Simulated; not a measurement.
A crystal relaxed with r2SCAN+rVV10 has space group P2_1/m (No. 11) and a = 3.327 Å, b = 3.469 Å, c = 5.141 Å, β = 101.3°.

| atom | site | x | y | z |
| --- | --- | --- | --- | --- |
| Xx | 2e | 0.6920 | 0.7500 | 0.8011 |
| H | 2e | 0.0071 | 0.7500 | 0.4131 |
| O | 2e | 0.7914 | 0.7500 | 0.2580 |

The r2SCAN gap is direct at Γ: 4.30 eV. With HSE06 the gap is 5.37 eV and direct, at Γ. Meshes: r2SCAN 8×8×6, HSE06 4×4×4. r2SCAN's ε∞ is 2.2, 2.4 and 2.3 along x, y and z.

**Question.** Which element is Xx?
A. Na
B. K
C. Cs
D. Li

**Answer.** A. Xx is Na: NaOH (started from an entry of an open crystallographic database) with hydrogen sites as listed. Around Na lie 5 O at 2.31–2.50 Å and 3 H at 2.38–2.43 Å; around H lie 1 O at 0.96 Å and 3 Na at 2.38–2.43 Å; around O lie 1 H at 0.96 Å and 5 Na at 2.31–2.50 Å.

The values are computed, spin-unpolarised, and not measurements.

The meshes of the hybrids are coarse, so their gaps aren't converged to the digits shown.

For a response run the program warns that the ground state's bands aren't all converged, so ε∞ carries an extra error.

Run times: 8 timed runs behind this (inputs of 6 atoms) took 3.7 to 61 s of wall time each (median 36 s), on 2 threads of AMD EPYC 7R13 (Zen 3), plus one NVIDIA H100 GPU for 3 of the runs. The hosts were shared with other jobs. The program was a development build.
